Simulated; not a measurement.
Here is a calculation.

input.yaml

```yaml
crystal:
  lattice:
    - [3.536, 0.0, 0.0]
    - [-1.768, 3.0622658278, 0.0]
    - [0.0, 0.0, 6.004]
  atoms:
    - { symbol: Se, position: [0.6666666667, 0.3333333333, 0.7448] }
    - { symbol: Se, position: [0.3333333333, 0.6666666667, 0.2552] }
    - { symbol: Ti, position: [0.0, 0.0, 0.0] }
hamiltonian:
  xc: pbesol
  pseudopotentials: { kind: paw }
kpoints:
  mp_grid: { grid: [9, 9, 5] }
scf:
  occupations: { method: fermi_dirac, width: 0.05 }
output:
  forces: true
  stress: true
  eigenvalues: true
relax:
  f_tol: 0.01
  max_steps: 40
  cell: { stress_tol: 0.05 }
```

Potentials or basis: built-in PAW.

The run is started by

```bash
$ dft run input.yaml --threads 2 --pin off --max-ram 5632MiB --backend cpu --events-out ev --progress --plain --runs-dir out
```

Problem. Predict the band gap on the k mesh.

Solution. None (metal or under the smearing width).

Problem. Predict the relaxed cell.

Solution. a = 3.477 Å, b = 3.477 Å, c = 5.930 Å, α = 90.00°, β = 90.00°, γ = 120.00°.

Problem. What does it give for the space group after relaxing (to 0.05 Å)?

Solution. P-3m1 (No. 164).

Final structure:
```
Se Ti
1.0
     3.47692    0.00000    0.00000
    -1.73846    3.01110    0.00000
     0.00000    0.00000    5.92991
Se Ti
2 1
Direct
  0.66667 0.33333 0.73966
  0.33333 0.66667 0.26034
  0.00000 0.00000 0.00000
```

Time and hardware: the PBEsol cell relaxation behind this (3 atoms in its input) took 15 s on 2 threads of Arm Neoverse V2, with a peak memory of 0.4 GiB. The host was shared, and the program was a development build.
